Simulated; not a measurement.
# Calculated ⁸¹Br nuclear quadrupole resonance for K2PtBr6

Cell: an entry of the Crystallography Open Database (COD), its atoms then relaxed with PBE in this cell.

```cif
data_K2PtBr6
_symmetry_space_group_name_H-M 'Fm-3m'
_symmetry_Int_Tables_number 225
_cell_length_a 10.3500
_cell_length_b 10.3500
_cell_length_c 10.3500
_cell_angle_alpha 90.000
_cell_angle_beta 90.000
_cell_angle_gamma 90.000
loop_
_atom_site_label
_atom_site_type_symbol
_atom_site_symmetry_multiplicity
_atom_site_Wyckoff_symbol
_atom_site_fract_x
_atom_site_fract_y
_atom_site_fract_z
K K 8 c 0.2500 0.2500 0.2500
Pt Pt 4 a 0.0000 0.0000 0.0000
Br Br 24 e 0.2409 0.5000 0.5000
```

One atom of each set is listed; the run and its k-mesh use a cell of 9 atoms with edges of 7.32, 7.32, 7.32 Å.

Computed with an electronic-structure code: DFT, PBE, plane waves and PAW, scalar-relativistic, 420 eV cutoff, Γ-centred 5×5×5 k-points, Fermi–Dirac smearing 0.02 eV.

⁸¹Br: I = 3/2, Q = 257.9 mb (year-2017 value). Static lattice, zero field.

(1) Predict the zero-field ⁸¹Br lines of each site.

(2) And for ⁷⁹Br (I = 3/2, Q = 308.7 mb) on Br?

Answers

(1) For I = 3/2 there is one line, ν = (|C_Q|/2)(1 + η²/3)^½.

```tsv
site	atoms	V_zz (10²¹ V/m²)	C_Q (MHz)	η	line frequencies (MHz)
Br	6	56.3	351	0.00	175.7
```

(2) C_Q scales with Q to 421 MHz, with lines at 210.3 MHz.

An axis of threefold or higher order runs through Br, so V_zz lies along it and η is zero.

Without spin–orbit coupling the gradients at and beside Pt can be off by some per cent, at some sites by more.

The relaxation (4 steps) took 13 s of wall time (13 s of CPU time) and 0.71 GiB at its peak, on 1 thread of AMD EPYC 9R45 (Zen 5) (x86_64; 90 cores open to the job, memory cap 2.5 GiB, no GPU), a shared host with a load of 0.5 a core.
